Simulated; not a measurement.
## HfN: lifting an adatom of F

HfN, Fm-3m, a = 4.502 Å. The program: PBEsol, PAW, 420 eV, Γ-centred 9×9×1 mesh on 8 atoms, Gaussian smearing 0.10 eV; no spin polarisation. One F atom per 1×1 cell of the (111) face (slab of 7 planes, N on top, held rigid) is raised along the normal at one place in the plane; the height is over the top plane, neighbouring adatoms stand 3.18 Å apart, and y is the energy over the lowest row.

```
height (Å) y (eV) force (eV/Å)
      0.75   4.736         26.55
      1.00   0.881          7.50
      1.30   0.000          0.00
      1.60       ?             ?
      2.00   0.940         -1.14
      2.50   1.291         -0.40
      3.30   1.467         -0.12
      4.30   1.545         -0.05
```

Q: Fit a Morse curve y = D[1 − e^(−α(z − z0))]² to the other rows, give the force constant, and predict the missing row.

A: Least squares gives D = 1.579 eV, α = 1.867 1/Å, z0 = 1.289 Å; the force constant is 2Dα² = 11.01 eV/Å². At z = 1.60: e^(−α(z − z0)) = 0.5595, y = 0.306 eV and the force −2Dα e(1 − e) = -1.45 eV/Å (computed -1.61). The run gave 0.327 eV, so the fit is 0.021 eV too low, within the rms miss on the fitted rows (0.048 eV). D is the plateau of the fit; the highest row has reached 98 % of it, and without spin the far atom lies too high, so D overstates the binding. In the row nearest the surface the atoms are so close that the PAW spheres overlap strongly, so it is rough.

At 0.75 Å the force passes 15 eV/Å: the PAW spheres overlap and the numbers are rough, yet such rows weigh most in the fit.

Cost: 8 runs of about 6.5 core-minutes in all, on Arm Neoverse V2 (shared hosts).